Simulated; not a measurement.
LuNiC2:

```
Lu Ni C
1.0
     3.44770    0.00000    0.00000
     0.00000    2.22836    2.95700
     0.00000   -2.22836    2.95700
Lu Ni C
1 1 2
Cartesian
  0.0000 0.0000 5.9035
  1.7239 0.0000 2.3000
  1.7239 -0.6870 4.1335
  1.7239 0.6870 4.1335
```

The cell is a database's computed one.

- Program: an electronic-structure code
- Task: relaxation of cell and atoms
- Functional: PBEsol
- Dispersion: D4
- Potentials or basis: built-in PAW
- Cutoff: 420 eV (not typed: the program's choice for these potentials)
- k mesh: 8 × 8 × 8
- Occupations: fermi-dirac, width 0.05 eV
- Spin: collinear spin, ferromagnetic start
- Starting moments: [0.0, 1.0, 0.0, 0.0] μB

At the start: volume 11.36 Å³/atom.

**Question.** Where does the relaxation end?

**Answer.** It ends after 9 steps and the volume is 11.03 Å³/atom (-2.9 %); space group Amm2 (No. 38, to 0.05 Å); moment 0.00 μB per cell.

Step by step:
```tsv
step	energy change (eV)	largest force (eV/Å)	volume (Å³)
1	0.0000	0.1654	45.44
2	-0.0106	0.1033	43.50
3	-0.0226	0.0661	44.17
4	-0.0228	0.0392	44.16
5	-0.0229	0.0065	44.15
6	-0.0229	0.0034	44.15
7	-0.0208	0.0037	44.15
8	-0.0209	0.0002	44.13
9	-0.0209	0.0002	44.13
```

Final structure:
```xyz
4
Lattice="3.3904 0.0000 0.0000 0.0000 2.2212 2.9298 0.0000 -2.2212 2.9298" Properties=species:S:1:pos:R:3 pbc="T T T"
Lu    0.0000    0.0000    5.8501
Ni    1.6952    0.0000    2.2775
C     1.6952   -0.6885    4.0958
C     1.6952    0.6885    4.0958
```

Caveat: the plane-wave basis is chosen anew once the cell has moved, so the energies of steps on either side of that aren't comparable; the PAW data sets come from PBE, with cores solved anew for the run's functional, which leaves a small shift of forces and pressure; the starting moments weren't kept.

Time and hardware: the PBEsol+D4 cell relaxation behind this (4 atoms in its input) took 3.5 min of wall time on 2 threads of Arm Neoverse V1, with a peak memory of 0.58 GiB. Command: `dft run input.yaml --threads 2 --pin off --max-ram 5632MiB --backend cpu --events-out ev --progress --plain --runs-dir out`. The host was shared with other jobs. The program was a development build.
